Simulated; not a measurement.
**Relaxing LiC**

Theory: DFT PBEsol, scalar-relativistic, plane waves, PAW. (420 eV cutoff, 16×16×16 k-mesh, Gaussian smearing of 0.10 eV, no spin polarisation)

What was changed in LiPb: Pb → C on all its sites, cell and atoms relaxed.

Command:

```bash
dft run input.yaml --threads 1 --pin off --max-ram 2560MiB --backend cpu --events-out ev --progress --plain --runs-dir out
```

Input:

```yaml
crystal:
  lattice:
    - [2.4700101305, 0.0, 0.0]
    - [0.0, 2.4700101305, 0.0]
    - [0.0, 0.0, 2.4700101305]
  atoms:
    - { symbol: Li, position: [0.5, 0.5, 0.5] }
    - { symbol: C, position: [0.0, 0.0, 0.0] }
basis:
  ecutwfc: 420
kpoints:
  mp_grid: { grid: [16, 16, 16] }
hamiltonian:
  xc: pbesol
scf:
  occupations: { method: gaussian, width: 0.1 }
output:
  forces: true
  stress: true
  eigenvalues: true
  write_density: true
  write_potential: true
  elf: true
  volumetric_format: npy
relax:
  adjacent_minimum: "off"
  f_tol: 0.01
  max_steps: 60
  cell: { stress_tol: 0.1 }
```

F is the free energy. Steps run on the plane waves of an earlier cell, but the last one, and at times one on the way, on a freshly chosen basis, so a repeated geometry can differ a little in energy.

Steps:

```csv
step,F − F(1) (eV),largest force component (eV/Å),V (Å³/atom),P (GPa)
1,0.0000,0.000,7.535,-1.89
2,-0.0013,0.000,7.480,-1.25
3,-0.0024,0.000,7.376,0.04
4,-0.0019,0.000,7.376,0.00
```

Relaxed structure:

```
CELL_PARAMETERS angstrom
2.45257 0.00000 0.00000
0.00000 2.45257 0.00000
0.00000 0.00000 2.45257
ATOMIC_POSITIONS crystal
Li 0.50000 0.50000 0.50000
C 0.00000 0.00000 0.00000
```

It takes space group Pm-3m (No. 221, cubic). The conventional cell has a = 2.453 Å, b = 2.453 Å, c = 2.453 Å, α = 90.00°, β = 90.00°, γ = 90.00°. Li (site symmetry m-3m) is surrounded by 8 C at 2.12 Å. Around C (site symmetry m-3m) lie 8 Li at 2.12 Å.

The run converged. The run took 3.5 s on 1 thread of Intel(R) Xeon(R) 6975P-C (Granite Rapids) (shared host), peak memory 0.33 GiB.